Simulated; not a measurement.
**TlInTe2: the gap from level to level**

A database entry relaxed whole under r2SCAN at zero pressure (I4/mcm, No. 140):

```
CELL_PARAMETERS angstrom
-4.32902 4.32902 3.63857
4.32902 -4.32902 3.63857
4.32902 4.32902 -3.63857
ATOMIC_POSITIONS crystal
Tl 0.25000 0.25000 0.00000
Tl 0.75000 0.75000 0.00000
In 0.75000 0.25000 0.50000
In 0.25000 0.75000 0.50000
Te 0.67727 0.17727 0.85454
Te 0.17727 0.32273 0.50000
Te 0.32273 0.82273 0.14546
Te 0.82273 0.67727 0.50000
```

Its volume is 34.09 Å³ an atom, +5.6 % against the entry's 32.28, a cell as deposited in COD (1990).

Single points on this cell with plane-wave PAW DFT (r2SCAN 500 eV, hybrids 420 eV; fermi-dirac occupations of width 0.020 eV; no moments): r2SCAN on a 6×6×6 Γ-centred mesh; r2SCAN with spin-orbit coupling on a 4×4×4 Γ-centred mesh; HSE06 on a 4×4×4 Γ-centred mesh; PBE0 on a 4×4×4 Γ-centred mesh.

Task: What does each level give for gap and charges?

Result: The runs give:

```json
{"level": "r2SCAN", "gap (eV), or kind": "0.92", "pressure (GPa)": "0.0", "Bader charge of Tl (e)": "+0.52", "Bader charge of In (e)": "+0.83", "Bader charge of Te (e)": "-0.67"}
{"level": "r2SCAN with spin-orbit coupling", "gap (eV), or kind": "0.84", "pressure (GPa)": "0.0", "Bader charge of Tl (e)": "+0.49", "Bader charge of In (e)": "+0.82", "Bader charge of Te (e)": "-0.65"}
{"level": "HSE06", "gap (eV), or kind": "its mesh misses the band edges", "pressure (GPa)": "-0.2", "Bader charge of Tl (e)": "+0.53", "Bader charge of In (e)": "+0.85", "Bader charge of Te (e)": "-0.69"}
{"level": "PBE0", "gap (eV), or kind": "its mesh misses the band edges", "pressure (GPa)": "-0.3", "Bader charge of Tl (e)": "+0.53", "Bader charge of In (e)": "+0.85", "Bader charge of Te (e)": "-0.69"}
```

Under r2SCAN the gap is 0.92 eV, over mesh and band path. Spin-orbit coupling moves the r2SCAN gap by -0.08 eV.

Caveats: the relaxation kept the start's symmetry; hybrid pressures are good to a few tenths of a GPa; no dispersion correction, so weakly bound layers or chains stand too far apart and gaps read wide; pressure is positive in compression.

Run times: 5 timed runs behind this (inputs of 8 atoms) took 2 to 15 min of wall time each (median 5.4 min), on 2 threads of Intel Xeon Platinum 8259CL (Skylake/Cascade Lake). Launch command: `dft run input.yaml --threads 2 --pin off --max-ram 5632MiB --backend cpu --events-out ev --progress --plain --runs-dir out`. The hosts were shared with other jobs. The program was a development build.
